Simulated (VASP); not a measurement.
InBi:

```
In Bi
1.0
     4.89500    0.00000    0.00000
     0.00000    4.89500    0.00000
     0.00000    0.00000    4.87439
In Bi
2 2
Cartesian
  4.8950 0.0000 0.0000
  2.4475 2.4475 0.0000
  4.8950 2.4475 1.9511
  2.4475 0.0000 2.9233
```

Base run:

- Program: VASP 6.6.1
- Functional: PBEsol
- Potentials or basis: VASP PAW PBE potentials, release 64 (In_d, Bi_d)
- Cutoff: 520 eV
- k mesh: 8 × 8 × 8
- Occupations: methfessel-paxton, width 0.1 eV
- Spin: no spin polarisation

Its results: pressure -0.1 GPa.

Task: After a change of settings the same cell gave: pressure 0.6 GPa. Which change was it?
A. functional from PBEsol to r2SCAN
B. spin from no spin polarisation to spin-orbit coupling, no magnetisation; further incar settings from ALGO = Normal; EDIFF = 1e-07; NBANDS = 36 to ALGO = Normal; EDIFF = 1e-07; NBANDS = 70
C. functional from PBEsol to LDA; potentials or basis from VASP PAW PBE potentials, release 64 (In_d, Bi_d) to VASP PAW LDA potentials, release 64 (In_d, Bi_d)

Result: B.

Caveats: the PAW data sets were made with another functional, which shifts forces and pressure a little.

Wall-clock times with 4 atoms in the input: LDA band structure, 2.4 min; PBEsol band structure, 2.9 min; r2SCAN band structure, 9.1 min; PBEsol band structure with spin-orbit coupling, 13 min. They ran on 4 MPI ranks of Intel Xeon Platinum 8259CL (Skylake/Cascade Lake). This isn't a like-for-like benchmark. The hosts were shared, so the times are rough.
